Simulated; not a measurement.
Relaxed bulk Al3Ru2, space group I4/mmm (No. 139):

```yaml
crystal:
  lattice:
    - [-1.53668, 1.53668, 7.12583]
    - [1.53668, -1.53668, 7.12583]
    - [1.53668, 1.53668, -7.12583]
  atoms:
    - { symbol: Al, position: [0.00000, 0.00000, 0.00000] }
    - { symbol: Al, position: [0.80626, 0.80626, 0.00000] }
    - { symbol: Al, position: [0.19374, 0.19374, 0.00000] }
    - { symbol: Ru, position: [0.60566, 0.60566, 0.00000] }
    - { symbol: Ru, position: [0.39434, 0.39434, 0.00000] }
```

The calculation used DFT PBEsol, scalar-relativistic, plane waves, PAW. Cutoff 420 eV, k spacing 0.19 to 0.25 Å⁻¹, dipole correction; no spin polarisation.

Slabs with different planes and terminations (top/bottom plane) are cut from it in 1×1 cells and relaxed. Each holds whole formula units counted by Al and an excess Δn of Ru (negative: a deficit); ΔE is its energy over those formula units in the bulk and the excess in the standard state of Ru. The formation energy of Al3Ru2 is -3.356 eV a formula unit (uncorrected), so Δμ(Ru) runs from -1.678 eV to 0 if no other compound intervenes.

```csv
slab,A (Å²),Δn(Ru),ΔE (eV)
"(001) Al/Al, Al4Ru2",9.45,-0.67,2.694
"(001) Ru/Ru, Al5Ru4",9.45,+0.67,4.157
"(001) Al/Al, Al6Ru4",9.45,0,1.671
```

Q: Work out each slab's surface energy at the Ru-rich and Ru-poor ends.

A: γ = [ΔE − Δn·Δμ(Ru)]/(2A) × 16.02 J/m² per eV/Å², the mean of both faces:

```
               slab Ru-rich (J/m²) Ru-poor (J/m²)
(001) Al/Al, Al4Ru2            2.28            1.33
(001) Ru/Ru, Al5Ru4            3.52            4.47
(001) Al/Al, Al6Ru4            1.42            1.42
```

Q: Does the lowest surface change with the conditions?

A: Yes: among these slabs (001) Al/Al, Al6Ru4 is lowest at the Ru-rich end and (001) Al/Al, Al4Ru2 at the Ru-poor end. Their lines cross where (ΔE − Δn·Δμ)/A is equal, at Δμ(Ru) = -1.53 eV, with γ = 1.42 J/m².

Only the planes named were cut, so another facet can lie lower still. Reconstructions in larger cells weren't sought.

Timing: 10 of the runs behind this needed 0.42 s to 3.6 min of wall time each (median 43 s), on 1 to 4 threads of Intel Xeon 6975P-C (Granite Rapids) or Intel Xeon at 2.5 GHz (Skylake/Cascade Lake), where recorded. Among them: PBEsol single point (4 runs, 5 to 10 atoms), 18 to 65 s each on one thread; PBEsol cell relaxation (5 atoms), 57 s on one thread; PBEsol relaxation (3 runs, 6 to 10 atoms), 69 s to 3.6 min each on one thread. This isn't a like-for-like benchmark. Some hosts were shared with other jobs. The program was a development build.
